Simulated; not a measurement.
# I (Cmce): a series of runs

One crystal, I, is run at these levels: PBEsol; tasks: relaxation of cell and atoms.

Program: an electronic-structure code. These are calculated values, not measurements. Logs are shortened: lines on timing, memory, paths and dates and some standing lists are left out, and cuts for length are marked.

**1. Starting point**

Symmetry: Cmce, No. 64, orthorhombic system. Conventional cell: a = 7.270 Å, b = 4.790 Å, c = 9.793 Å, α = 90.00°, β = 90.00°, γ = 90.00°. Around I (site symmetry m) lie 1 I at 2.68 Å.

**2. Relaxation of cell and atoms, PBEsol**

Input file input.yaml:

```yaml
crystal:
  lattice:
    - [3.635035, -2.39502, 0.0]
    - [3.635035, 2.39502, 0.0]
    - [0.0, 0.0, 9.79344]
  atoms:
    - { symbol: I, position: [0.6493, 0.3507, 0.3844] }
    - { symbol: I, position: [0.1493, 0.8507, 0.1156] }
    - { symbol: I, position: [0.3507, 0.6493, 0.6156] }
    - { symbol: I, position: [0.8507, 0.1493, 0.8844] }
kpoints:
  mp_grid: { grid: [7, 7, 3] }
scf:
  occupations: { method: fermi_dirac, width: 0.05 }
hamiltonian:
  xc: pbesol
  pseudopotentials: { kind: all_electron, lapw: { basis_error: 0.002 } }
output:
  forces: true
  stress: true
relax:
  f_tol: 0.02
  max_steps: 60
  cell: {}
```

Potentials or basis: all-electron LAPW, scalar-relativistic.

The run is started by

```sh
$ dft run input.yaml --threads 2 --pin off --max-ram 8192MiB --backend cpu --events-out ev --progress --plain --runs-dir out
```

Log:

```text
Warning: RAYON_NUM_THREADS=2 ignored (pool sized by the plan → 2); use --threads N
The last accepted step is kept in <dir> (removed where the run ends without a failure and the disk answers)
LAPW: plane waves up to 8.492 Å⁻¹, error target 2.0e-3 eV per atom; small_component_spin mean_spin; I in spheres of 1.299 Å, 25 of its electrons in bands, Dirac shells [] (how accurate: hamiltonian.pseudopotentials.lapw.basis_error, Limitations)
Engine: dft, x86_64-unknown-linux-gnu
Pseudopotentials: kind: all_electron
Pseudopotential: I, LAPW, valence charge 25, lapw/all_electron/scalar/gaussian/I, Koelling and Harmon's equation, gaussian nucleus
Functional definition: PBEsol
  exchange = pbesol_x
  correlation = pbesol_c
Crystal: 4 atoms, lattice volume = 170.523 Å³
Basis set: ecut = 274.7402519607982 eV, 1765 PW (Γ), exchange–correlation at level 2
Bands: 60, of which v1, the nominal top of the filled ones, is band 50 counted from 1 (49 counted from 0)
Symmetry: 8 space group operations
Space group: Cmce (ITA 64), of the structure as read, at distance tolerance 5.5e-5 Å
k-points: 32 of 147
Non-local potential: I, projectors of the file, none
Initial density: superposition of atomic densities (chi_scale 0.1, normalization cell)
Initial wavefunctions: plane waves of lowest kinetic energy (no species holds an atomic orbital)
Functional: x = pbesol(κ = 0.804, μ = 0.12345679012345678), c = pbesol(β = 0.046)
iter 1 solved again at ethr=5.21e-4 eV; its pass at ethr=1.00e-1 eV (dr2=5.21e-1 eV) is discarded
SCF iter   1: F=—  HF=-774245.232141 eV  |F-HF|=—  |Δ(HF+E_count)|=         —  Δρ=1.66e-2  dr2=5.16e-1  ethr=5.21e-4  ⟨swp⟩=2.7  Hψ=12443  notcnv=0
preconditioner: auto → Resta (q_TF=auto, 2.496 Å⁻¹)  ε∞=2.9  [insulator: Δε(μ)=1.530 eV  Ē_g=11.030 eV  σ=0.050 eV  W_gap=1.00  n_scr=44 (ndim 8)  ℏωp=15.0 eV  f_vac=0.219  D(μ)=0.00/eV (n_scr^D=0)  ε∞_Penn≈2.9]
SCF iter   2: F=—  HF=-774245.029663 eV  |F-HF|=—  |Δ(HF+E_count)|=   2.02e-1  Δρ=8.55e-3  dr2=1.44e-1  ethr=5.16e-4  ⟨swp⟩=2.9  Hψ=5616  notcnv=0
iter 3 solved again at ethr=4.54e-6 eV; its pass at ethr=1.44e-4 eV (dr2=4.54e-3 eV) is discarded
SCF iter   3: F=—  HF=-774244.976167 eV  |F-HF|=—  |Δ(HF+E_count)|=   5.35e-2  Δρ=1.35e-3  dr2=4.54e-3  ethr=4.54e-6  ⟨swp⟩=2.0  Hψ=9786  notcnv=0
SCF iter   4: F=—  HF=-774244.977500 eV  |F-HF|=—  |Δ(HF+E_count)|=         —  Δρ=5.13e-4  dr2=7.79e-4  ethr=4.54e-6  ⟨swp⟩=2.2  Hψ=5265  notcnv=0
the basis was enlarged: its passes take 582.8 KiB over the memory plan, 2 of 2 planned eigensolver slots
SCF iter   5: F=—  HF=-774244.977456 eV  |F-HF|=—  |Δ(HF+E_count)|=   4.33e-5  Δρ=1.10e-4  dr2=3.18e-5  ethr=7.79e-7  ⟨swp⟩=3.0  Hψ=5327  notcnv=0
SCF iter   6: F=—  HF=-774244.977481 eV  |F-HF|=—  |Δ(HF+E_count)|=   2.45e-5  Δρ=4.38e-5  dr2=4.53e-6  ethr=3.18e-8  ⟨swp⟩=3.0  Hψ=5575  notcnv=0
SCF iter   7: F=—  HF=-774244.977484 eV  |F-HF|=—  |Δ(HF+E_count)|=   3.44e-6  Δρ=1.29e-5  dr2=4.06e-7  ethr=4.53e-9  ⟨swp⟩=3.0  Hψ=5579  notcnv=0
SCF iter   8: F=-774244.977484 eV  HF=-774244.977484 eV  |F-HF|=5.18e-8  |Δ(HF+E_count)|=   1.03e-7  Δρ=3.92e-6  dr2=2.58e-8  ethr=4.06e-10  ⟨swp⟩=3.0  Hψ=5587  notcnv=0
SCF 1 converged in 8 iterations: F = -774244.977484 eV  dr2 = 2.58e-8
relax step   1: F+E_penalty+E_count = -774244.97748446 eV  Δ(F+E_penalty+E_count) = +0.000e0 eV  max|allowed force component| = 6.825e-1 eV/Å  Δτ_max = 0.0000 Å  P = +0.089 GPa  Ω = 170.523 Å³  (8 SCF iters, accepted)
Crystal: 4 atoms, lattice volume = 157.072 Å³
Basis set: ecut = 290.2092662092021 eV, 1765 PW (Γ), exchange–correlation at level 2
Initial density: handed on by an earlier stage of this run
Initial wavefunctions: those handed on with the density
iter 1 solved again at ethr=1.17e-5 eV; its pass at ethr=1.00e-1 eV (dr2=1.17e-2 eV) is discarded
SCF iter   1: F=—  HF=-774245.072306 eV  |F-HF|=—  |Δ(HF+E_count)|=         —  Δρ=3.24e-3  dr2=1.48e-2  ethr=1.17e-5  ⟨swp⟩=5.1  Hψ=13044  notcnv=0
preconditioner: auto → Resta (q_TF=auto, 2.531 Å⁻¹)  ε∞=3.0  [insulator: Δε(μ)=0.950 eV  Ē_g=11.184 eV  σ=0.050 eV  W_gap=1.00  n_scr=36 (ndim 8)  ℏωp=15.7 eV  f_vac=0.167  D(μ)=0.00/eV (n_scr^D=0)  ε∞_Penn≈3.0]
SCF iter   2: F=—  HF=-774245.069176 eV  |F-HF|=—  |Δ(HF+E_count)|=   3.13e-3  Δρ=1.71e-3  dr2=3.41e-3  ethr=1.17e-5  ⟨swp⟩=2.1  Hψ=5189  notcnv=0
SCF iter   3: F=—  HF=-774245.069387 eV  |F-HF|=—  |Δ(HF+E_count)|=   2.11e-4  Δρ=4.86e-4  dr2=3.49e-4  ethr=3.41e-6  ⟨swp⟩=2.0  Hψ=5185  notcnv=0
iter 4 solved again at ethr=3.43e-8 eV; its pass at ethr=3.49e-7 eV (dr2=3.43e-5 eV) is discarded
SCF iter   4: F=—  HF=-774245.069474 eV  |F-HF|=—  |Δ(HF+E_count)|=   8.69e-5  Δρ=1.46e-4  dr2=3.41e-5  ethr=3.43e-8  ⟨swp⟩=2.0  Hψ=9092  notcnv=0
SCF iter   5: F=—  HF=-774245.069494 eV  |F-HF|=—  |Δ(HF+E_count)|=   2.04e-5  Δρ=2.25e-5  dr2=1.09e-6  ethr=3.41e-8  ⟨swp⟩=3.0  Hψ=5452  notcnv=0
SCF iter   6: F=-774245.069495 eV  HF=-774245.069495 eV  |F-HF|=2.12e-8  |Δ(HF+E_count)|=   9.80e-7  Δρ=5.02e-6  dr2=4.96e-8  ethr=1.09e-9  ⟨swp⟩=3.0  Hψ=5589  notcnv=0
SCF 2 converged in 6 iterations: F = -774245.069495 eV  dr2 = 4.96e-8
relax step   2: F+E_penalty+E_count = -774245.06949501 eV  Δ(F+E_penalty+E_count) = -9.201e-2 eV  max|allowed force component| = 2.672e-1 eV/Å  Δτ_max = 0.1232 Å  P = +1.141 GPa  Ω = 157.072 Å³  (6 SCF iters, accepted)
Crystal: 4 atoms, lattice volume = 161.454 Å³
Basis set: ecut = 284.93494657923304 eV, 1765 PW (Γ), exchange–correlation at level 2
iter 1 solved again at ethr=1.36e-5 eV; its pass at ethr=1.00e-1 eV (dr2=1.36e-2 eV) is discarded
SCF iter   1: F=—  HF=-774245.131004 eV  |F-HF|=—  |Δ(HF+E_count)|=         —  Δρ=2.82e-3  dr2=1.26e-2  ethr=1.36e-5  ⟨swp⟩=4.9  Hψ=12560  notcnv=0
preconditioner: auto → Resta (q_TF=auto, 2.519 Å⁻¹)  ε∞=3.0  [insulator: Δε(μ)=0.867 eV  Ē_g=11.052 eV  σ=0.050 eV  W_gap=1.00  n_scr=36 (ndim 8)  ℏωp=15.5 eV  f_vac=0.172  D(μ)=0.00/eV (n_scr^D=0)  ε∞_Penn≈3.0]
SCF iter   2: F=—  HF=-774245.129423 eV  |F-HF|=—  |Δ(HF+E_count)|=   1.58e-3  Δρ=1.58e-3  dr2=4.04e-3  ethr=1.26e-5  ⟨swp⟩=2.0  Hψ=5187  notcnv=0
iter 3 solved again at ethr=1.36e-7 eV; its pass at ethr=4.04e-6 eV (dr2=1.36e-4 eV) is discarded
SCF iter   3: F=—  HF=-774245.129480 eV  |F-HF|=—  |Δ(HF+E_count)|=   5.66e-5  Δρ=2.66e-4  dr2=1.35e-4  ethr=1.36e-7  ⟨swp⟩=2.0  Hψ=9149  notcnv=0
SCF iter   4: F=—  HF=-774245.129533 eV  |F-HF|=—  |Δ(HF+E_count)|=   5.30e-5  Δρ=6.15e-5  dr2=7.06e-6  ethr=1.35e-7  ⟨swp⟩=3.0  Hψ=5335  notcnv=0
SCF iter   5: F=—  HF=-774245.129530 eV  |F-HF|=—  |Δ(HF+E_count)|=   2.68e-6  Δρ=2.06e-5  dr2=7.43e-7  ethr=7.06e-9  ⟨swp⟩=3.0  Hψ=5485  notcnv=0
SCF iter   6: F=-774245.129531 eV  HF=-774245.129531 eV  |F-HF|=3.36e-8  |Δ(HF+E_count)|=   1.18e-6  Δρ=5.20e-6  dr2=6.01e-8  ethr=7.43e-10  ⟨swp⟩=3.0  Hψ=5570  notcnv=0
[... 49 lines left out ...]
relax step   7: F+E_penalty+E_count = -774245.16846650 eV  Δ(F+E_penalty+E_count) = -1.119e-3 eV  max|allowed force component| = 9.419e-3 eV/Å  Δτ_max = 0.0125 Å  P = +0.028 GPa  Ω = 158.286 Å³  (5 SCF iters, accepted)
Crystal: 4 atoms, lattice volume = 158.457 Å³
Basis set: ecut = 288.51660871322184 eV, 1765 PW (Γ), exchange–correlation at level 2
iter 1 solved again at ethr=2.85e-7 eV; its pass at ethr=1.00e-1 eV (dr2=2.85e-4 eV) is discarded
SCF iter   1: F=—  HF=-774245.168627 eV  |F-HF|=—  |Δ(HF+E_count)|=         —  Δρ=1.32e-4  dr2=2.63e-5  ethr=2.85e-7  ⟨swp⟩=5.0  Hψ=11269  notcnv=0
preconditioner: auto → Resta (q_TF=auto, 2.527 Å⁻¹)  ε∞=3.0  [insulator: Δε(μ)=0.821 eV  Ē_g=11.163 eV  σ=0.050 eV  W_gap=1.00  n_scr=36 (ndim 8)  ℏωp=15.6 eV  f_vac=0.185  D(μ)=0.00/eV (n_scr^D=0)  ε∞_Penn≈3.0]
SCF iter   2: F=—  HF=-774245.168623 eV  |F-HF|=—  |Δ(HF+E_count)|=   4.38e-6  Δρ=6.85e-5  dr2=6.16e-6  ethr=2.63e-8  ⟨swp⟩=2.0  Hψ=5187  notcnv=0
iter 3 solved again at ethr=4.09e-10 eV; its pass at ethr=6.16e-9 eV (dr2=4.09e-7 eV) is discarded
SCF iter   3: F=—  HF=-774245.168623 eV  |F-HF|=—  |Δ(HF+E_count)|=   6.66e-8  Δρ=1.63e-5  dr2=4.05e-7  ethr=4.09e-10  ⟨swp⟩=2.0  Hψ=9099  notcnv=0
SCF iter   4: F=-774245.168623 eV  HF=-774245.168623 eV  |F-HF|=1.77e-8  |Δ(HF+E_count)|=   9.29e-8  Δρ=4.95e-6  dr2=3.82e-8  ethr=4.05e-10  ⟨swp⟩=2.5  Hψ=5209  notcnv=0
SCF 8 converged in 4 iterations: F = -774245.168623 eV  dr2 = 3.82e-8
relax step   8: F+E_penalty+E_count = -774245.16862309 eV  Δ(F+E_penalty+E_count) = -1.566e-4 eV  max|allowed force component| = 1.999e-3 eV/Å  Δτ_max = 0.0051 Å  P = +0.027 GPa  Ω = 158.457 Å³  (4 SCF iters, accepted)
Basis set: ecut = 288.51660871322184 eV, 1739 PW (Γ), exchange–correlation at level 2
iter 1 solved again at ethr=4.73e-11 eV; its pass at ethr=1.00e-1 eV (dr2=4.73e-8 eV) is discarded
SCF iter   1: F=—  HF=-774245.169411 eV  |F-HF|=—  |Δ(HF+E_count)|=         —  Δρ=1.27e-5  dr2=4.69e-8  ethr=4.73e-11  ⟨swp⟩=8.1  Hψ=14319  notcnv=0
preconditioner: auto → Resta (q_TF=auto, 2.527 Å⁻¹)  ε∞=3.0  [insulator: Δε(μ)=0.821 eV  Ē_g=11.163 eV  σ=0.050 eV  W_gap=1.00  n_scr=36 (ndim 8)  ℏωp=15.6 eV  f_vac=0.180  D(μ)=0.00/eV (n_scr^D=0)  ε∞_Penn≈3.0]
SCF iter   2: F=-774245.169415 eV  HF=-774245.169414 eV  |F-HF|=1.00e-6  |Δ(HF+E_count)|=   2.88e-6  Δρ=6.66e-6  dr2=1.59e-8  ethr=4.69e-11  ⟨swp⟩=3.0  Hψ=5534  notcnv=0
SCF 9 converged in 2 iterations: F = -774245.169415 eV  dr2 = 1.59e-8
relax step   9: F+E_penalty+E_count = -774245.16941494 eV  Δ(F+E_penalty+E_count) = -7.918e-4 eV  max|allowed force component| = 2.027e-3 eV/Å  Δτ_max = 0.0000 Å  P = +0.025 GPa  Ω = 158.457 Å³  stress off target by 3.10e-2 GPa  SCF on the basis re-selected at this cell (its energy is not comparable with the rows above)  (2 SCF iters)
basis re-selected at this cell: Δ(F+E_penalty+E_count) = -7.918e-4 eV, ΔP = -0.002 GPa vs the last step (what re-selecting the basis moved, after the strain that the cell walked since its last selection, with what the two solves' SCF thresholds leave and, on support functions, any second-order correction that the steps lacked; it is no measure of the basis error at this ecutwfc). The dense FFT grid was sized anew with the basis: this SCF ran on 30×30×54 points, the steps before it on 24×24×54, so part of this shift can come from that change (see relax.cell in the input reference). This SCF's stress stands 3.10e-2 GPa from its target on what of the cell is left free (relax.cell.stress_tol is 5.00e-2 GPa) and its largest allowed force component is 2.03e-3 eV/Å (relax.f_tol is 2.00e-2 eV/Å): within both
SCF converged after 2 iterations
Free energy (F): -774245.169415 eV
Harris-Foulkes:  -774245.169414 eV  (|F-HF|=1.00e-6)
Internal energy: -774245.169396 eV  (E = F + TS)
E sigma→0 (E₀):  -774245.169405 eV
Entropy (-TS):   -0.000019 eV (-0.005 meV/atom)
Fermi energy:    7.786628 eV
--- Per-component energies (eV) ---
  E_band       = -5519.023300
  E_kinetic    = 819370.585854
  E_xc         = -19433.034453
  E_electrostatic = -1574182.720797  (all electrons and nuclei)
  E_smearing   = -0.000019  (= −TS)
  E_closure    = 0.000000  (closes the sum)
  E_atoms      = -774238.207201  (free atoms, spherical and without spin; not in F)
  Σ components = -774245.169415   (vs F -774245.169415, Δ=0.00e0)
  Basis errors (estimates in eV, not in F): energy 1.2e-3 per atom: plane waves 1.1e-3 (6.5e-4 summed), levels above the bands 5.4e-66, relativity 9.9e-8, radial functions 5.0e-5, core shells 4.0e-8; eigenvalues (radial functions only) 8.5e-8; not estimated: angular momenta, meshes, grids; target (lapw.basis_error) 2.0e-3; muffin-tin radii I 1.268 Å
--- Forces (eV/Å), atoms counted from 1 ---
  atom   1  I      0.00000000    -0.00202750    -0.00091169
  atom   2  I      0.00000000    -0.00202750     0.00091169
  atom   3  I      0.00000000     0.00202750     0.00091169
  atom   4  I      0.00000000     0.00202750    -0.00091169
  max |Σ_I F_I| component: 0.00e0 eV/Å
--- Stress (GPa, compression-positive) ---
        0.031019       0.000000      -0.000000
        0.000000       0.014176      -0.000000
       -0.000000      -0.000000       0.030970
  P = ⅓ Tr σ = 0.0254 GPa (0.254 kbar)
--- Relaxed structure (8 steps of the walk, 8 accepted, 1 SCFs on fresh bases) ---
  F+E_penalty+E_count = -774245.16941494 eV   max|allowed force component| = 2.027e-3 eV/Å   (the final SCF, on the basis selected at the relaxed cell)
  cell:  # Å, volume = 158.4566 Å³
    - [3.743861350840211, -2.1994004255617594, -2.5045120315372973e-18]
    - [3.743861350840211, 2.1994004255617594, -2.504512031537346e-18]
    - [-6.747607192266068e-18, -9.999894427940574e-32, 9.621796265016014]
  atoms:
    - { symbol: I, position: [0.6731321850867076, 0.3268678149132924, 0.3772788612158163] }
    - { symbol: I, position: [0.1731321850867077, 0.8268678149132922, 0.12272113878418373] }
    - { symbol: I, position: [0.3268678149132924, 0.6731321850867076, 0.6227211387841839] }
    - { symbol: I, position: [0.8268678149132922, 0.1731321850867077, 0.8772788612158162] }
```

Wall time 7.3 min (2 threads of Intel Xeon at 2.50GHz (Skylake/Cascade Lake), shared host); peak memory 0.63 GiB.

Results:

* Free energy: -774245.1694 eV
* Relaxed volume: 39.61 Å³/atom
* Relaxed cell: a = 4.342 Å, b = 4.342 Å, c = 9.622 Å, α = 90.00°, β = 90.00°, γ = 60.87°
* Space group after relaxing (to 0.05 Å): Cmce (No. 64)
* Energy gained by relaxing: 48.0 meV/atom
* Ionic steps: 9
* Pressure after relaxing: 0.0 GPa
* Band gap on the k mesh: 0.82 eV

Forces in eV/Å, atoms in the order of the input:
```
I    0.000 -0.002 -0.001
I    0.000 -0.002  0.001
I    0.000  0.002  0.001
I    0.000  0.002 -0.001
```

Step by step:
```csv
step,energy change (eV),largest force (eV/Å),volume (Å³)
1,0.0000,0.7589,170.52
2,-0.0920,0.3417,157.07
3,-0.1520,0.1591,161.45
4,-0.1842,0.0466,157.06
5,-0.1874,0.0051,157.15
6,-0.1899,0.0148,157.87
7,-0.1910,0.0095,158.29
8,-0.1911,0.0022,158.46
9,-0.1919,0.0022,158.46
```

Final structure:
```cif
data_structure
_symmetry_space_group_name_H-M 'P 1'
_symmetry_Int_Tables_number 1
_cell_length_a 4.3421
_cell_length_b 4.3421
_cell_length_c 9.6218
_cell_angle_alpha 90.000
_cell_angle_beta 90.000
_cell_angle_gamma 60.866
_cell_volume 158.46
loop_
_atom_site_label
_atom_site_type_symbol
_atom_site_fract_x
_atom_site_fract_y
_atom_site_fract_z
_atom_site_occupancy
I1 I 0.67313 0.32687 0.37728 1
I2 I 0.17313 0.82687 0.12272 1
I3 I 0.32687 0.67313 0.62272 1
I4 I 0.82687 0.17313 0.87728 1
```

Caveat: spin-orbit coupling is left out, which moves the levels of the heavy elements; an odd mesh through Γ misses points on the zone boundary, where band edges often lie.

**3. Relaxation of cell and atoms, PBEsol, target pressure 5 GPa, at which the enthalpy is minimised**

Edit input.yaml of step 2 so:

```diff
@@ -23,2 +23,2 @@
   max_steps: 60
-  cell: {}
+  cell: { p_target: 5 }
```

Potentials or basis: all-electron LAPW, scalar-relativistic.

The run is started by

```sh
$ dft run input.yaml --threads 2 --pin off --max-ram 8192MiB --backend cpu --events-out ev --progress --plain --runs-dir out
```

Wall time 6.8 min (2 threads of Intel Xeon at 2.50GHz (Skylake/Cascade Lake), shared host); peak memory 0.64 GiB.

Results (log left out):

* Free energy: -774244.8059 eV
* Relaxed volume: 31.73 Å³/atom
* Relaxed cell: a = 3.869 Å, b = 3.869 Å, c = 9.320 Å, α = 90.00°, β = 90.00°, γ = 65.47°
* Space group after relaxing (to 0.05 Å): Cmce (No. 64)
* Energy change on relaxing (the enthalpy is what falls): +42.9 meV/atom
* Ionic steps: 7
* Pressure after relaxing: 5.0 GPa

The path:
```
step  energy change (eV)  largest force (eV/Å)  volume (Å³)
   1              0.0000                0.7589       170.52
   2             -0.0856                0.3686       147.91
   3              0.0687                0.1671       131.41
   4              0.1860                0.0268       126.52
   5              0.1703                0.0192       126.98
   6              0.1722                0.0007       126.91
   7              0.1716                0.0007       126.91
```

Final structure:
```xyz
4
Lattice="3.2544 -2.0920 0.0000 3.2544 2.0920 0.0000 0.0000 0.0000 9.3201" Properties=species:S:1:pos:R:3 pbc="T T T"
I     3.2544   -0.8047    3.5085
I     3.2544    1.2873    1.1516
I     3.2544    0.8047    5.8116
I     3.2544   -1.2873    8.1686
```

Caveat: the volume moved by over 15 %. Spin-orbit coupling is left out, which matters for the levels of I.

**4. Relaxation of cell and atoms, PBEsol, target pressure 10 GPa, at which the enthalpy is minimised**

Edit input.yaml of step 3 so:

```diff
@@ -23,2 +23,2 @@
   max_steps: 60
-  cell: { p_target: 5 }
+  cell: { p_target: 10 }
```

The run is started by

```sh
$ dft run input.yaml --threads 2 --pin off --max-ram 8192MiB --backend cpu --events-out ev --progress --plain --runs-dir out
```

Run time: 7.3 min. Hardware: 2 threads of Intel Xeon at 2.50GHz (Skylake/Cascade Lake), shared host; peak memory 0.64 GiB.

Results (log left out):

| Property | Result |
| --- | --- |
| Free energy | -774244.2633 eV |
| Relaxed volume | 28.74 Å³/atom |
| Relaxed cell | a = 3.701 Å, b = 3.701 Å, c = 9.120 Å, α = 90.00°, β = 90.00°, γ = 66.98° |
| Space group after relaxing (to 0.05 Å) | Cmce (No. 64) |
| Energy change on relaxing (the enthalpy is what falls) | +178.5 meV/atom |
| Ionic steps | 10 |
| Pressure after relaxing | 10.0 GPa |

Forces in eV/Å, atoms in the order of the input:
```
I    0.000 -0.001  0.002
I    0.000 -0.001 -0.002
I    0.000  0.001 -0.002
I    0.000  0.001  0.002
```

Step by step:
```
step  energy change (eV)  largest force (eV/Å)  volume (Å³)
   1              0.0000                0.7589       170.52
   2             -0.0697                0.5597       147.60
   3              0.1738                0.3897       129.86
   4              0.3469                0.1957       123.65
   5              1.0839                0.2682       109.91
   6              0.7515                0.2803       114.75
   7              0.7075                0.0371       115.16
   8              0.7082                0.0176       115.09
   9              0.7152                0.0022       114.98
  10              0.7141                0.0022       114.98
```

Final structure:
```xyz
4
Lattice="3.0866 -2.0422 0.0000 3.0866 2.0422 0.0000 0.0000 0.0000 9.1203" Properties=species:S:1:pos:R:3 pbc="T T T"
I     3.0866   -0.8327    3.4285
I     3.0866    1.2095    1.1317
I     3.0866    0.8327    5.6919
I     3.0866   -1.2095    7.9886
```

Caveat: the volume moved by over 15 %. The run has no spin-orbit coupling, so splittings on I are missing.

(Continued in part 2 of 2.)
